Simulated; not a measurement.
SrTl:

```xyz
2
Lattice="4.0320 0.0000 0.0000 0.0000 4.0320 0.0000 0.0000 0.0000 4.0320" Properties=species:S:1:pos:R:3 pbc="T T T"
Tl    2.0160    2.0160    2.0160
Sr    0.0000    0.0000    0.0000
```

Base run:

- Program: an electronic-structure code
- Functional: LDA
- Potentials or basis: built-in PAW
- Cutoff: 420 eV
- Density cutoff: 1680 eV
- k mesh: 7 × 7 × 7
- Occupations: fermi-dirac, width 0.05 eV
- Spin: no spin polarisation

Its results: band gap on the k mesh none (metal or under the smearing width); pressure -2.1 GPa.

**Question.** After a change of settings the same cell gave: band gap on the k mesh none (metal or under the smearing width); pressure -0.5 GPa. Which change was it?
A. functional from LDA to r2SCAN; cutoff from 420 eV to 500 eV; density cutoff from 1680 eV to 2000 eV
B. k mesh from 7 × 7 × 7 to 4 × 4 × 4
C. functional from LDA to BLYP
D. functional from LDA to PBEsol

**Answer.** D.

PBEsol binds less tightly than LDA, so the same cell stands under more pressure.

Caveats: the PAW data sets come from PBE, with cores solved anew for the run's functional, which leaves a small shift of forces and pressure.

Not every run made on this cell is shown here.

Run times: 11 timed runs behind this (inputs of 2 atoms) needed 1.1 to 19 s of wall time each (median 3.5 s), on 2 threads of various Arm Neoverse and Intel Xeon processors. Among them: BLYP band structure, 2.9 s; PBEsol band structure with spin-orbit coupling, 19 s. Each time covers all that its run computed. The hosts were shared with other jobs. The program was a development build.
